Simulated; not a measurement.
**Straining PdPt**

These are results of an electronic-structure code, DFT PBEsol, scalar-relativistic, plane waves, PAW, not measurements. (420 eV cutoff, 15×15×4 k-mesh, Gaussian smearing of 0.10 eV, no spin polarisation)

The relaxed crystal:

```
Pd Pt
1.0
     2.74811    0.00000    0.00000
    -1.37405    2.37993    0.00000
     0.00000    0.00000   13.52913
Pd Pt
3 3
Direct
  0.00000 0.00000 0.00000
  0.66667 0.33333 0.33333
  0.33333 0.66667 0.66667
  0.66667 0.33333 0.83333
  0.33333 0.66667 0.16667
  0.00000 0.00000 0.50000
```

Deformation: biaxial strain in the a-b plane, with the length and tilt of c and the atoms relaxed, all within the symmetry that the strain leaves. Energies are extrapolated to zero smearing.

Spin–orbit coupling is left out, which can shift energies with elements as heavy as these.

```tsv
strain (%)	ΔE (meV/atom)	a (Å)	b (Å)	c (Å)
-6.0	170.2	2.583	2.583	14.381
-4.0	65.0	2.638	2.638	14.113
-2.0	14.3	2.693	2.693	13.832
+0.0	0.0	2.748	2.748	13.529
+2.0	12.6	2.803	2.803	13.270
+4.0	47.0	2.858	2.858	13.022
+6.0	96.9	2.913	2.913	12.780
```

Task: Does one stiffness describe the whole range?

Result: No: the innermost pair of points gives (1/V) d²E/dε² = 730 GPa and a cubic fit over all points 811 GPa, so terms beyond the third order count over this range.

Task: How does the free axis c answer a small strain?

Result: Between the innermost points its strain is -1.04 times the applied one.

Wall times with 6 atoms in the input, where recorded: PBEsol single point, 23 s; PBEsol cell relaxation (6 runs), 88 s to 1.7 min each. They ran on one thread (processor not recorded). The times give a sense of scale, and aren't a controlled comparison. The program was a development build.
